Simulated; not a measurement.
ZrS: frozen-core PAW against all-electron methods

```yaml
crystal:
  lattice:
    - [0.00000, 2.58649, 2.70375]
    - [2.58649, 0.00000, 2.70375]
    - [2.58649, 2.58649, 0.00000]
  atoms:
    - { symbol: Zr, position: [0.00000, 0.00000, 0.00000] }
    - { symbol: S, position: [0.50000, 0.50000, 0.50000] }
```

Atoms are numbered in the order listed.

The cell is COD entry 9008781, as deposited and not checked against the literature; nothing was relaxed. It differs from other determinations. The listed cell was then made from it by scaling, straining or moving an atom.

Levels of theory: DFT, PBE, PAW with the program's default frozen-core files, scalar-relativistic; DFT, PBE, all-electron PAW with datasets made for the crystal, scalar-relativistic; DFT, PBE, all-electron LAPW, scalar-relativistic.

For PAW: a Γ-centred 9×9×9 k mesh, Fermi–Dirac smearing of 0.03 eV, cutoff 420 eV, no spin polarisation. The crystal-made all-electron datasets (AE datasets) take a cutoff of 240 eV at this cell. LAPW targets a basis error of 0.5 meV/atom. The runs share mesh, smearing and spin set-up. Plane-wave (PAW) pressures include the program's estimate of the Pulay term.

Stress and pressure are positive in compression.

The change that made this cell: z strained by +3 % at fixed volume.

Spin–orbit coupling is left out, which moves gradients at and beside heavy atoms by some per cent and at worst by a factor of two.

In a metal, gradients converge slowly with the k mesh: the values move by tens of per cent from one mesh to another, at times in sign, so only the comparison on one mesh counts.

| quantity | PAW | AE datasets | LAPW |
| --- | --- | --- | --- |
| pressure (GPa) | -0.99 | -0.96 | -0.95 |
| stress xx (GPa) | 2.31 | 2.35 | 2.35 |
| stress zz (GPa) | -7.60 | -7.57 | -7.57 |
| largest principal field gradient Vzz at Zr1 (10²¹ V/m²) | 4.34 | 4.32 | – |
| largest principal field gradient Vzz at S2 (10²¹ V/m²) | 2.05 | 2.05 | – |

Time and hardware: 3 timed runs behind this (inputs of 2 atoms) took 1.7 to 4.9 s of wall time each, on one thread of AMD EPYC 9R45 (Zen 5). Launch command: `dft run input.yaml --threads 1 --pin off --max-ram 2048MiB --backend cpu --events-out ev --progress --plain --runs-dir out`. The hosts were shared, so the times are rough. The program was a development build.
